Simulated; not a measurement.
## Cd2SeS under changes of volume

One of the cells (28.023 Å³/atom); the others are scaled copies at fixed shape and fractional positions:

```
CELL_PARAMETERS angstrom
4.29765 0.00000 0.00000
-2.14883 3.72188 0.00000
0.00000 0.00000 7.00787
ATOMIC_POSITIONS crystal
Cd 0.33333 0.66667 0.00964
Cd 0.00000 0.00000 0.49023
Se 0.33333 0.66667 0.62575
S 0.00000 0.00000 0.12238
```

The cell comes from a database or a generator and needn't be the stable form of this composition.

```yaml
Program: an electronic-structure code
Functional: PBE
Potentials_or_basis: built-in PAW
Cutoff: "420 eV (not typed: the program's choice for these potentials)"
k_mesh: 7 × 7 × 4
Occupations: fermi-dirac, width 0.05 eV
Spin: no spin polarisation
```

```csv
volume (Å³/atom),energy over the lowest point (meV/atom),pressure (GPa),gap on the mesh (eV),largest force (eV/Å)
26.342,13.73,3.1,0.82,0.072
26.902,5.14,1.8,0.78,0.060
27.463,?,?,?,?
28.023,0.00,-0.3,0.68,0.041
28.584,2.60,-1.2,0.64,0.032
29.144,8.17,-2.0,0.60,0.025
29.705,16.37,-2.7,0.55,0.022
```

Task: What does the run at 27.463 Å³/atom give?

Result: Energy over the lowest point 0.72 meV/atom; pressure 0.7 GPa; gap on the mesh 0.73 eV; largest force 0.050 eV/Å.

Worked out: A Birch-Murnaghan fit of order 3 (a polynomial in V^(-2/3)) to the other rows has its minimum at 27.85 Å³/atom with B0 = V·E''(V) = 49 GPa and B' = 4.7 at fixed shape and positions, which overstates the stiffness. It gives 0.71 meV/atom at 27.463 Å³/atom, against the run's 0.72, and -dE/dV = 0.7 GPa, against 0.7. A straight line through the other rows of the gap, of slope -2.25 eV per unit of ln V (its deformation potential), gives 0.73 eV, against the run's 0.73.

Energies are extrapolated to zero smearing.

Caveats: odd divisions of the mesh miss points on the zone boundary, where band edges often lie, so the gap on the mesh can be too wide.

Spin-orbit coupling on Cd, Se is left out.

Cost: 7 timed runs behind this (PBE single point; inputs of 4 atoms) took 5 to 6 s of wall time each (median 5.5 s), on one thread of Intel Xeon at 2.3 GHz. Launch command: `dft run input.yaml --threads 1 --pin off --max-ram 3584MiB --backend cpu --events-out ev --progress --plain --runs-dir out`. The hosts were shared with other jobs. The program was a development build.
